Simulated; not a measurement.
## Convergence of GeS2 with the plane-wave cutoff

All numbers below come from DFT PBE, scalar-relativistic, plane waves, PAW.

```
CELL_PARAMETERS angstrom
3.49870 0.01897 -0.03041
0.01897 3.47599 -0.00728
-0.09925 -0.02376 11.19853
ATOMIC_POSITIONS crystal
Ge 0.98501 0.01429 0.49577
Ge 0.52013 0.54050 0.99602
S 0.00088 0.48905 0.86906
S 0.97555 0.49227 0.37727
S 0.55903 0.05562 0.62287
S 0.50332 0.96829 0.12735
```

```json
{"Γ-centred k-mesh": "8×8×2", "occupation rule": "Gaussian smearing, 0.02 eV", "spin treatment": "unpolarised", "valence charge of the PAW sets": "Ge 14, S 6"}
```

The atoms stay fixed while the plane-wave cutoff is varied. ΔE is the energy extrapolated to zero smearing, less that of the reference run (600 eV). The cell was strained and its atoms displaced at random, so that forces don't vanish. Pressure is positive in compression and holds a correction for the finite cutoff (Pulay stress).

Times are rough; the reference took 26 s on 1 thread of Intel(R) Xeon(R) Platinum 8488C (Sapphire Rapids), with other jobs on the host, peak memory 0.69 GiB.

(1) Tried: 200, 250, 300, 350, 420, 600 eV. From which plane-wave cutoff on does the energy per atom stay within 100, 10 and 1 meV of the reference?

## Answers

(1) 300 for 100 meV, 350 for 10 meV, 420 for 1 meV. The reference itself isn't shown to be converged. At 350 eV, where the energy is within 10 meV, force components already agree to within 0.003 eV/Å, where the largest force is 2.436 eV/Å.

| cutoff (eV) | ΔE (meV/atom) | P (GPa) | largest change of a force component (eV/Å) | gap on mesh (eV) | plane waves at Γ | wall time (s) |
| --- | --- | --- | --- | --- | --- | --- |
| 200 | 3051 | 5.35 | 0.136 | 0.884 | 853 | 7.6 |
| 250 | 461 | 4.57 | 0.041 | 0.953 | 1233 | 8.3 |
| 300 | 52.7 | 4.71 | 0.008 | 0.960 | 1573 | 10 |
| 350 | 4.58 | 4.68 | 0.003 | 0.959 | 2029 | 14 |
| 420 | 0.68 | 4.66 | 0.000 | 0.959 | 2645 | 16 |
| 600 | 0.00 | 4.66 | 0.000 | 0.960 | 4519 | 26 |

This form isn't the usual stable structure of the compound.